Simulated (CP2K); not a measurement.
# NaTiO2 (R-3m) in CP2K: reference runs

How does NaTiO2 come out in PBEsol? The cell is run as given and disturbed, and energy against volume gives the equilibrium volume and stiffness.

Program: CP2K 2026.2. These are calculated values, not measurements. Logs are shortened: lines on timing, memory, paths and dates and some standing lists are left out, and cuts for length are marked.

### Step 1. Starting point

Symmetry: R-3m, No. 166, trigonal system. Conventional cell: a = 3.013 Å, b = 3.013 Å, c = 16.197 Å, α = 90.00°, β = 90.00°, γ = 120.00°. Ti (site symmetry -3m) has 6 O at 2.07 Å as nearest neighbours. Around Na (site symmetry -3m) lie 6 O at 2.35 Å. O (site symmetry 3m) is surrounded by 3 Ti at 2.07 Å and 3 Na at 2.35 Å.

The cell comes from a database or a generator and needn't be the stable form of this composition.

### Step 2. Single point, PBEsol

natio2_scf.inp

```
&GLOBAL
  PROJECT natio2_scf
  RUN_TYPE ENERGY_FORCE
  PRINT_LEVEL LOW
&END GLOBAL
&FORCE_EVAL
  METHOD QS
  STRESS_TENSOR ANALYTICAL
  &DFT
    BASIS_SET_FILE_NAME BASIS_MOLOPT_UZH
    POTENTIAL_FILE_NAME POTENTIAL_UZH
    &MGRID
      CUTOFF 1350
      REL_CUTOFF 60
      NGRIDS 5
    &END MGRID
    &QS
      METHOD GPW
      EPS_DEFAULT 1.0E-10
    &END QS
    &KPOINTS
      SCHEME MONKHORST-PACK 10 10 10
      GAMMA_CENTERED T
      SYMMETRY T
      SYMMETRY_BACKEND SPGLIB
    &END KPOINTS
    &SCF
      SCF_GUESS ATOMIC
      EPS_SCF 1.0E-6
      MAX_SCF 100
      ADDED_MOS 17
      CHOLESKY OFF
      EPS_EIGVAL 1.0E-7
      &DIAGONALIZATION ON
        ALGORITHM STANDARD
      &END DIAGONALIZATION
      &MIXING ON
        METHOD BROYDEN_MIXING
        ALPHA 0.4
        BETA 1.5
        NBUFFER 8
      &END MIXING
      &SMEAR ON
        METHOD FERMI_DIRAC
        ELECTRONIC_TEMPERATURE 580.23
      &END SMEAR
    &END SCF
    &XC
      &XC_FUNCTIONAL
        &GGA_X_PBE_SOL
        &END GGA_X_PBE_SOL
        &GGA_C_PBE_SOL
        &END GGA_C_PBE_SOL
      &END XC_FUNCTIONAL
    &END XC
    &PRINT
      &KPOINTS ON
      &END KPOINTS
      &MULLIKEN ON
      &END MULLIKEN
      &MO ON
        ENERGIES T
        OCCUPATION_NUMBERS T
        &EACH
          QS_SCF 0
        &END EACH
        ADD_LAST NUMERIC
      &END MO
      &LOWDIN ON
      &END LOWDIN
      &HIRSHFELD ON
        SHAPE_FUNCTION DENSITY
      &END HIRSHFELD
    &END PRINT
  &END DFT
  &SUBSYS
    &CELL
      ABC 5.6723994862 5.6723994861 5.6723994862
      ALPHA_BETA_GAMMA 30.8052608482 30.8052608486 30.8052608484
      PERIODIC XYZ
    &END CELL
    &COORD
      SCALED
      Ti  0.5000000000 0.5000000000 0.5000000000
      Na  0.0000000000 0.0000000000 0.0000000000
      O   0.2361963900 0.2361963900 0.2361963900
      O   0.7638036100 0.7638036100 0.7638036100
    &END COORD
    &KIND Ti
      BASIS_SET TZVP-MOLOPT-PBE-GTH-q12
      POTENTIAL GTH-PBE-q12
    &END KIND
    &KIND Na
      BASIS_SET TZVP-MOLOPT-PBE-GTH-q9
      POTENTIAL GTH-PBE-q9
    &END KIND
    &KIND O
      BASIS_SET TZVP-MOLOPT-PBE-GTH-q6
      POTENTIAL GTH-PBE-q6
    &END KIND
    &PRINT
      &ATOMIC_COORDINATES ON
      &END ATOMIC_COORDINATES
      &CELL ON
      &END CELL
      &SYMMETRY ON
      &END SYMMETRY
    &END PRINT
  &END SUBSYS
  &PRINT
    &FORCES ON
    &END FORCES
    &STRESS_TENSOR ON
    &END STRESS_TENSOR
  &END PRINT
&END FORCE_EVAL
```

Potentials or basis: POTENTIAL_UZH Ti GTH-PBE-q12, Na GTH-PBE-q9, O GTH-PBE-q6; TZVP-MOLOPT-PBE-GTH basis.

On the command line:

```console
$ OMP_NUM_THREADS=1 mpirun -n 3 cp2k.psmp -i natio2_scf.inp -o natio2_scf.out
```

natio2_scf.out:

```text

 CP2K| version string:                                       CP2K version 2026.2
 CP2K| Input file name                                            natio2_scf.inp

 GLOBAL| Force Environment number                                              1
 GLOBAL| Basis set file name                                    BASIS_MOLOPT_UZH
 GLOBAL| Potential file name                                       POTENTIAL_UZH
 GLOBAL| MM Potential file name                                     MM_POTENTIAL
 GLOBAL| Coordinate file name                                      __STD_INPUT__
 GLOBAL| Method name                                                        CP2K
 GLOBAL| Project name                                                 natio2_scf
 GLOBAL| Run type                                                   ENERGY_FORCE
 GLOBAL| FFT library                                                       FFTW3
 GLOBAL| Diagonalization library                                       ScaLAPACK
 GLOBAL| Cholesky decomposition library                                ScaLAPACK
 GLOBAL| DGEMM library                                                      BLAS
 GLOBAL| Direct generalized diagonalization requested                          F
 GLOBAL| Matrix multiplication library                                 ScaLAPACK
 GLOBAL| Global print level                                                  LOW
 GLOBAL| Total number of message passing processes                             3
 GLOBAL| Number of threads for this process                                    1
 GLOBAL| CPU model name                          Intel(R) Xeon(R) Platinum 8488C

 CELL| Volume [angstrom^3]:                                            42.452044
 CELL| Vector a [angstrom]:       5.672     0.000     0.000   |a| =     5.672399
 CELL| Vector b [angstrom]:       4.872     2.905     0.000   |b| =     5.672399
 CELL| Vector c [angstrom]:       4.872     1.342     2.576   |c| =     5.672399
 CELL| Angle (b,c), alpha [degree]:                                    30.805261
 CELL| Angle (a,c), beta  [degree]:                                    30.805261
 CELL| Angle (a,b), gamma [degree]:                                    30.805261
 CELL| Numerically orthorhombic:                                              NO
 CELL| Periodicity                                                           XYZ

 CELL_REF| Volume [angstrom^3]:                                        42.452044
 CELL_REF| Vector a [angstrom     5.672     0.000     0.000   |a| =     5.672399
 CELL_REF| Vector b [angstrom     4.872     2.905     0.000   |b| =     5.672399
 CELL_REF| Vector c [angstrom     4.872     1.342     2.576   |c| =     5.672399
 CELL_REF| Angle (b,c), alpha [degree]:                                30.805261
 CELL_REF| Angle (a,c), beta  [degree]:                                30.805261
 CELL_REF| Angle (a,b), gamma [degree]:                                30.805261
 CELL_REF| Numerically orthorhombic:                                          NO
 CELL_REF| Periodicity                                                       XYZ
[... 9 lines left out ...]
 TOTAL NUMBERS AND MAXIMUM NUMBERS

[... 147 lines left out ...]
  Hartree energy:                                              89.71544160898139
  Exchange-correlation energy:                                -21.37556005767437
  Electronic entropic energy:                                  -0.00071950646528
  Fermi energy:                                                 0.36314251812416

  Total energy:                                              -137.95535102790089
  Total energy (extrapolated to T->0):                       -137.95499127466826

 MO| EIGENVALUES AND OCCUPATION NUMBERS FOR K POINT 1
 MO|
 MO|  Index      Eigenvalue [a.u.]        Eigenvalue [eV]             Occupation
 MO|      1              -1.774529             -48.287398               2.000000
 MO|      2              -1.564310             -42.567046               2.000000
 MO|      3              -0.903858             -24.595234               2.000000
 MO|      4              -0.897450             -24.420858               2.000000
 MO|      5              -0.897450             -24.420858               2.000000
 MO|      6              -0.536501             -14.598929               2.000000
[... 546 lines left out ...]
 MO|     33               1.309999              35.646886               0.000000
 MO|     34               1.343408              36.555992               0.000000
 MO| Sum:                                                              33.976100
 MO| E(Fermi):            0.363143 a.u.          9.881610 eV

 [... the levels of further k-points ...]

 !-----------------------------------------------------------------------------!
                     Mulliken Population Analysis

 #  Atom  Element  Kind  Atomic population                           Net charge
       1     Ti       1         10.434080                              1.565920
       2     Na       2          8.290190                              0.709810
       3     O        3          7.137865                             -1.137865
       4     O        3          7.137865                             -1.137865
 # Total charge                             33.000000                 -0.000000

 !-----------------------------------------------------------------------------!

 !-----------------------------------------------------------------------------!
                           Hirshfeld Charges

  #Atom  Element  Kind  Ref Charge     Population                    Net charge
      1       Ti     1      12.000         11.671                         0.329
      2       Na     2       9.000          8.723                         0.277
      3       O      3       6.000          6.303                        -0.303
      4       O      3       6.000          6.303                        -0.303

  Total Charge                                                           -0.000
 !-----------------------------------------------------------------------------!

 LOWDIN POPULATION ANALYSIS

 #  Atom  Element  Kind  Atomic population                           Net charge
       1     Ti       1         13.331774                             -1.331774
       2     Na       2          8.324678                              0.675322
       3     O        3          5.671774                              0.328226
       4     O        3          5.671774                              0.328226
 # Total charge                             33.000000                 -0.000000

 ENERGY| Total FORCE_EVAL ( QS ) energy [hartree]           -137.955353956748951

 FORCES| Atomic forces [hartree/bohr]
 FORCES|   Atom     x               y               z               |f|
 FORCES|      1 -1.84441035E-11  1.02132173E-09  3.15242480E-10   1.06902577E-09
 FORCES|      2  1.09927989E-10 -1.88370593E-10  1.57474181E-11   2.18667840E-10
 FORCES|      3  8.82205332E-04  2.43037767E-04  1.47427973E-04   9.26870332E-04
 FORCES|      4 -8.82205289E-04 -2.43038640E-04 -1.47428283E-04   9.26870568E-04
 FORCES| Sum     1.34938070E-10 -3.94237816E-11  2.02766372E-11
 FORCES| Total atomic force                                       1.42034007E-10

 STRESS| Analytical stress tensor [bar]
 STRESS|                        x                   y                   z
 STRESS|      x        1.78085032241E+04   1.79215302923E+04   1.08705737583E+04
 STRESS|      y        1.79215302923E+04  -4.23068239929E+04   2.99486422092E+03
 STRESS|      z        1.08705737583E+04   2.99486422092E+03  -4.54276431972E+04
 STRESS| 1/3 Trace                                            -2.33086546553E+04
 STRESS| Determinant                                           5.48232025976E+13

 STRESS| Eigenvectors and eigenvalues of the analytical stress tensor [bar]
 STRESS|                        1                   2                   3
 STRESS| Eigenvalues  -4.72442280548E+04  -4.72440218599E+04   2.45622859486E+04
 STRESS|      x           0.010880149043     -0.306491737652      0.951811135209
 STRESS|      y          -0.547161805368      0.794893664615      0.262217506475
 STRESS|      z           0.836956140490      0.523647664662      0.159052010959
```

Run time: 3.1 min. Hardware: 3 MPI ranks of Intel Xeon Platinum 8488C (Sapphire Rapids), shared host.

Results:

```
Free energy            : -3753.9561 eV
Pressure               : -2.3 GPa
Largest force          : 0.048 eV/Å
Band gap on the k mesh : none (metal or under the smearing width)
Mulliken charges       : Ti +1.57; Na +0.71; O -1.14 e
Hirshfeld charges      : Ti +0.33; Na +0.28; O -0.30 e
```

Forces on the atoms (eV/Å):
```
Ti   0.000  0.000  0.000
Na   0.000  0.000  0.000
O    0.045  0.012  0.008
O   -0.045 -0.012 -0.008
```

Stress tensor (GPa, compression positive):
```
 1.78  1.79  1.09
 1.79 -4.23  0.30
 1.09  0.30 -4.54
```

Levels at points of the mesh, in eV from the Fermi level:
| k point | band 14 | band 15 | band 16 | band 17 | band 18 | band 19 | band 20 | band 21 |
| --- | --- | --- | --- | --- | --- | --- | --- | --- |
| (0.00, 0.00, 0.00) | -4.24 | -3.77 | -3.77 | 0.15 | 0.15 | 0.79 | 1.88 | 3.03 |
| (0.00, 0.00, 0.50) | -5.72 | -4.98 | -4.56 | -0.50 | 1.44 | 1.49 | 3.12 | 3.35 |
| (0.00, 0.50, 0.50) | -5.59 | -4.74 | -4.57 | -0.75 | 1.43 | 1.51 | 3.33 | 3.38 |
| (0.50, 0.50, 0.50) | -5.51 | -3.83 | -3.83 | 0.16 | 0.16 | 0.83 | 3.07 | 3.07 |

Caveat: Mulliken charges move with the basis; the potentials were made for another functional, which shifts forces and pressure; the basis of atomic orbitals isn't converged, which shifts pressures, moduli and gaps; an odd number of electrons without spin polarisation forces a metal; a magnetic or distorted state may lie lower; semilocal functionals often make such compounds metallic where correlation or magnetic order opens a gap, which also shifts bond lengths.

### Step 3. Single point, PBEsol, 10.61 Å³/atom

natio2_eos.inp

```
&GLOBAL
  PROJECT natio2_eos
  RUN_TYPE ENERGY_FORCE
  PRINT_LEVEL LOW
&END GLOBAL
&FORCE_EVAL
  METHOD QS
  STRESS_TENSOR ANALYTICAL
  &DFT
    BASIS_SET_FILE_NAME BASIS_MOLOPT_UZH
    POTENTIAL_FILE_NAME POTENTIAL_UZH
    &MGRID
      CUTOFF 1350
      REL_CUTOFF 60
      NGRIDS 5
    &END MGRID
    &QS
      METHOD GPW
      EPS_DEFAULT 1.0E-10
    &END QS
    &KPOINTS
      SCHEME MONKHORST-PACK 10 10 10
      GAMMA_CENTERED T
      SYMMETRY T
      SYMMETRY_BACKEND SPGLIB
    &END KPOINTS
    &SCF
      SCF_GUESS ATOMIC
      EPS_SCF 1.0E-6
      MAX_SCF 100
      ADDED_MOS 17
      CHOLESKY OFF
      EPS_EIGVAL 1.0E-7
      &DIAGONALIZATION ON
        ALGORITHM STANDARD
      &END DIAGONALIZATION
      &MIXING ON
        METHOD BROYDEN_MIXING
        ALPHA 0.4
        BETA 1.5
        NBUFFER 8
      &END MIXING
      &SMEAR ON
        METHOD FERMI_DIRAC
        ELECTRONIC_TEMPERATURE [K] 580.226
      &END SMEAR
    &END SCF
    &XC
      &XC_FUNCTIONAL
        &GGA_X_PBE_SOL
        &END GGA_X_PBE_SOL
        &GGA_C_PBE_SOL
        &END GGA_C_PBE_SOL
      &END XC_FUNCTIONAL
    &END XC
    &PRINT
      &KPOINTS ON
      &END KPOINTS
      &MULLIKEN ON
      &END MULLIKEN
      &MO ON
        ENERGIES T
        OCCUPATION_NUMBERS T
        &EACH
          QS_SCF 0
        &END EACH
        ADD_LAST NUMERIC
      &END MO
    &END PRINT
  &END DFT
  &SUBSYS
    &CELL
      A 5.6723994862 0.0000000000 0.0000000000
      B 4.8720969677 2.9049590475 0.0000000000
      C 4.8720969677 1.3422397389 2.5762724140
      PERIODIC XYZ
    &END CELL
    &COORD
      Ti  7.7082967108 2.1235993932 1.2881362070
      Na  0.0000000000 0.0000000000 0.0000000000
      O   3.6413437123 1.0031730210 0.6085062438
      O   11.7752497093 3.2440257654 1.9677661702
    &END COORD
    &KIND Ti
      BASIS_SET TZVP-MOLOPT-PBE-GTH-q12
      POTENTIAL GTH-PBE-q12
    &END KIND
    &KIND Na
      BASIS_SET TZVP-MOLOPT-PBE-GTH-q9
      POTENTIAL GTH-PBE-q9
    &END KIND
    &KIND O
      BASIS_SET TZVP-MOLOPT-PBE-GTH-q6
      POTENTIAL GTH-PBE-q6
    &END KIND
    &PRINT
      &ATOMIC_COORDINATES ON
      &END ATOMIC_COORDINATES
      &CELL ON
      &END CELL
    &END PRINT
  &END SUBSYS
  &PRINT
    &FORCES ON
    &END FORCES
    &STRESS_TENSOR ON
    &END STRESS_TENSOR
  &END PRINT
&END FORCE_EVAL
```

Potentials or basis: POTENTIAL_UZH Ti GTH-PBE-q12, Na GTH-PBE-q9, O GTH-PBE-q6; TZVP-MOLOPT-PBE-GTH basis.

On the command line:

```console
$ OMP_NUM_THREADS=1 mpirun -n 3 cp2k.psmp -i natio2_eos.inp -o natio2_eos.out
```

It took 2.9 min on 3 MPI ranks of Intel Xeon Platinum 8488C (Sapphire Rapids), shared host.

The run converged. Its results:

* Free energy: -3753.9561 eV
* Pressure: -2.3 GPa
* Largest force: 0.048 eV/Å
* Band gap on the k mesh: none (metal or under the smearing width)
* Mulliken charges: Ti +1.57; Na +0.71; O -1.14 e

Caveat: Mulliken charges move with the basis; the potentials were made for another functional, which shifts forces and pressure; the basis of atomic orbitals isn't converged, which shifts pressures, moduli and gaps; an odd number of electrons without spin polarisation forces a metal; a magnetic or distorted state may lie lower; semilocal functionals often make such compounds metallic where correlation or magnetic order opens a gap, which also shifts bond lengths.

### Step 4. Single point, PBEsol, 10.40 Å³/atom (volume scaled by 0.98)

natio2_eos.inp, as its differences from that of step 3:

```diff
@@ -11,2 +11,3 @@
     POTENTIAL_FILE_NAME POTENTIAL_UZH
+    WFN_RESTART_FILE_NAME previous-RESTART.kp
     &MGRID
@@ -27,3 +28,3 @@
     &SCF
-      SCF_GUESS ATOMIC
+      SCF_GUESS RESTART
       EPS_SCF 1.0E-6
@@ -72,5 +73,5 @@
     &CELL
-      A 5.6723994862 0.0000000000 0.0000000000
-      B 4.8720969677 2.9049590475 0.0000000000
-      C 4.8720969677 1.3422397389 2.5762724140
+      A 5.6343285439 0.0000000000 0.0000000000
+      B 4.8393973451 2.8854620906 0.0000000000
+      C 4.8393973451 1.3332311471 2.5589814741
       PERIODIC XYZ
@@ -78,6 +79,6 @@
     &COORD
-      Ti  7.7082967108 2.1235993932 1.2881362070
+      Ti  7.6565616171 2.1093466189 1.2794907370
       Na  0.0000000000 0.0000000000 0.0000000000
-      O   3.6413437123 1.0031730210 0.6085062438
-      O   11.7752497093 3.2440257654 1.9677661702
+      O   3.6169044275 0.9964401133 0.6044221863
+      O   11.6962188066 3.2222531244 1.9545592878
     &END COORD
```

On the command line:

```console
$ OMP_NUM_THREADS=1 mpirun -n 3 cp2k.psmp -i natio2_eos.inp -o natio2_eos.out
```

It took 3.1 min on 3 MPI ranks of Intel Xeon Platinum 8488C (Sapphire Rapids), shared host.

The run converged. Its results:

| Item | Value |
| --- | --- |
| Free energy | -3753.9597 eV |
| Pressure | 1.0 GPa |
| Largest force | 0.241 eV/Å |
| Band gap on the k mesh | none (metal or under the smearing width) |
| Mulliken charges | Ti +1.57; Na +0.71; O -1.14 e |

Caveat: Mulliken charges move with the basis; the potentials were made for another functional, which shifts forces and pressure; the basis of atomic orbitals isn't converged, which shifts pressures, moduli and gaps; an odd number of electrons without spin polarisation forces a metal; a magnetic or distorted state may lie lower; semilocal functionals often make such compounds metallic where correlation or magnetic order opens a gap, which also shifts bond lengths.

### Step 5. Single point, PBEsol, 10.83 Å³/atom (volume scaled by 1.02)

natio2_eos.inp, as its differences from that of step 4:

```diff
@@ -73,5 +73,5 @@
     &CELL
-      A 5.6343285439 0.0000000000 0.0000000000
-      B 4.8393973451 2.8854620906 0.0000000000
-      C 4.8393973451 1.3332311471 2.5589814741
+      A 5.7099661405 0.0000000000 0.0000000000
+      B 4.9043634509 2.9241977476 0.0000000000
+      C 4.9043634509 1.3511290029 2.5933343179
       PERIODIC XYZ
@@ -79,6 +79,6 @@
     &COORD
-      Ti  7.6565616171 2.1093466189 1.2794907370
+      Ti  7.7593465212 2.1376633752 1.2966671590
       Na  0.0000000000 0.0000000000 0.0000000000
-      O   3.6169044275 0.9964401133 0.6044221863
-      O   11.6962188066 3.2222531244 1.9545592878
+      O   3.6654592741 1.0098167445 0.6125362040
+      O   11.8532337682 3.2655100060 1.9807981139
     &END COORD
```

On the command line:

```console
$ OMP_NUM_THREADS=1 mpirun -n 3 cp2k.psmp -i natio2_eos.inp -o natio2_eos.out
```

Wall time 3 min (3 MPI ranks of Intel Xeon Platinum 8488C (Sapphire Rapids), shared host).

It converged, with:

```yaml
Free_energy: -3753.9353 eV
Pressure: -5.3 GPa
Largest_force: 0.130 eV/Å
Band_gap_on_the_k_mesh: none (metal or under the smearing width)
Mulliken_charges: Ti +1.56; Na +0.71; O -1.14 e
```

Caveat: Mulliken charges move with the basis; the potentials were made for another functional, which shifts forces and pressure; the basis of atomic orbitals isn't converged, which shifts pressures, moduli and gaps; an odd number of electrons without spin polarisation forces a metal; a magnetic or distorted state may lie lower; semilocal functionals often make such compounds metallic where correlation or magnetic order opens a gap, which also shifts bond lengths.

[end of part 1 of 2]
